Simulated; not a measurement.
## Varying the input for SnAs

All trials start from this input:

```yaml
crystal:
  lattice:
    - [0.0, 2.8405, 2.8405]
    - [2.8405, 0.0, 2.8405]
    - [2.8405, 2.8405, 0.0]
  atoms:
    - { symbol: Sn, position: [0.0, 0.0, 0.0] }
    - { symbol: As, position: [0.5, 0.5, 0.5] }
basis:
  ecutwfc: 420
kpoints:
  mp_grid: { grid: [8, 8, 8] }
hamiltonian:
  xc: pbe
scf:
  occupations: { method: gaussian, width: 0.1 }
output:
  forces: true
  stress: true
  eigenvalues: true
```

Command:

```bash
dft run input.yaml --threads 1 --pin off --max-ram 1331MiB --backend cpu --events-out ev --progress --plain --runs-dir out
```

The run converges in 6 SCF iterations on 29 irreducible k-points: pressure 4.86 GPa, no gap.

The inputs are trials, many of them unsound on purpose. Their numbers show the effect of the settings and aren't properties of the material. Each trial's input is given as a difference from the reference's; energies are extrapolated to zero smearing where there is one, and pressure is positive in compression. Charged cells sit in a uniform background, and their pressures hang on that convention.

Problem. Trial 1 (origin moved):

```diff
 crystal:
   atoms:
-    - { symbol: Sn, position: [0.0, 0.0, 0.0] }
-    - { symbol: As, position: [0.5, 0.5, 0.5] }
+    - { symbol: Sn, position: [0.482, 0.698, 0.529] }
+    - { symbol: As, position: [0.982, 1.198, 1.029] }
 basis:
+  xc_grid: 3
 kpoints:
-  mp_grid: { grid: [8, 8, 8] }
+  mp_grid: { grid: [2, 2, 2], shift: [0.5, 0.5, 0] }
 hamiltonian:
+  dispersion: d4
 scf:
-  occupations: { method: gaussian, width: 0.1 }
+  occupations: { method: tetrahedron_uncorrected }
 output:
-  forces: true
+  forces: false
```

How does this run end?

Solution. The run converges in 8 SCF iterations on 3 irreducible k-points: pressure 1.10 GPa, no gap. It warns that the printed bands weren't solved further after the SCF; that the mesh lowers the symmetry.

Problem. Trial 2:

```diff
+total_charge: -2
 basis:
-  ecutwfc: 420
+  ecutwfc: 210
 kpoints:
-  mp_grid: { grid: [8, 8, 8] }
+  mp_grid: { grid: [4, 4, 4] }
 hamiltonian:
-  xc: pbe
+  xc: revpbe
 scf:
+  n_extra_bands: 8
```

How does this run end?

Solution. The run converges in 8 SCF iterations on 8 irreducible k-points: pressure 3.58 GPa (with the neutralising background of the charged cell) (unreliable at so low a cutoff), no gap. It warns that the cutoff lies under the recommended one, 420 eV for these potentials.

Problem. Trial 3:

```diff
-basis:
-  ecutwfc: 420
+basis: {}
 hamiltonian:
-  xc: pbe
+  xc: blyp
 scf:
+  n_extra_bands: 8
+  mixing: { algorithm: msr1, ndim: 2 }
+  initial_density: { chi_scale: 0, normalization: atom }
+  convergence: { dr2_threshold: "1e-4 eV" }
+  max_iter: 93
```

What does the program give?

Solution. The run converges in 6 SCF iterations on 29 irreducible k-points: pressure 10.25 GPa, no gap. It warns that the SCF threshold is loose for the forces; that not every printed level is settled; that the SCF threshold is loose for the stress.

Problem. Trial 4 (volume scaled):

```diff
 crystal:
   lattice:
-    - [0.0, 2.8405, 2.8405]
-    - [2.8405, 0.0, 2.8405]
-    - [2.8405, 2.8405, 0.0]
+    - [0.0, 3.0516544501, 3.0516544501]
+    - [3.0516544501, 0.0, 3.0516544501]
+    - [3.0516544501, 3.0516544501, 0.0]
 basis:
-  ecutwfc: 420
+  ecutwfc: 340
```

How does this run end?

Solution. The run converges in 7 SCF iterations on 29 irreducible k-points: energy 76.3 meV per atom above the reference, pressure -6.64 GPa, no gap. It warns that the cutoff lies under the recommended one, 420 eV for these potentials.

Problem. Trial 5:

```diff
+total_charge: 0.1
 kpoints:
-  mp_grid: { grid: [8, 8, 8] }
+  mp_grid: { grid: [2, 8, 2] }
 hamiltonian:
-  xc: pbe
+  xc: blyp
 scf:
-  occupations: { method: gaussian, width: 0.1 }
+  occupations: { method: methfessel_paxton, width: 0.049 }
+  lower_state_search: "off"
+  max_iter: 40
+magnetization:
+  spin_polarized: true
```

What happens?

Solution. The run converges in 11 SCF iterations on 10 irreducible k-points: pressure 12.92 GPa (with the neutralising background of the charged cell), no gap, cell moment 0.00 μB. It warns that no starting moments were given; that the state wasn't tested for a lower one; that the mesh lowers the symmetry.

Problem. Trial 6:

```diff
 basis:
-  ecutwfc: 420
+  ecutwfc: 520
 kpoints:
-  mp_grid: { grid: [8, 8, 8] }
+  mp_grid: { grid: [2, 2, 2], shift: [0.25, 0.25, 0.25] }
+  band_path: { path: [VBM, CBM], npoints: 5 }
 hamiltonian:
-  xc: pbe
+  xc: pbesol
 scf:
-  occupations: { method: gaussian, width: 0.1 }
+  occupations: { method: gaussian, width: -0.1 }
+  max_iter: 30
+  convergence: { dr2_threshold: "1e-5 eV" }
```

How does this run end?

Solution. The program refuses the input:

```text
Error: invalid value for `scf.occupations.width`: must be finite and ≥ 0; got -0.1 eV
```

Wall time of the runs with 2 atoms in the input, where recorded: revPBE single point, 1.5 s; PBE+D4 single point, 3.8 s; BLYP single point (2 runs), 3.4 to 5.4 s each; PBE single point (2 runs), 2.9 to 8.6 s each. They ran on one thread (processor not recorded). This isn't a like-for-like benchmark. The program was a development build.
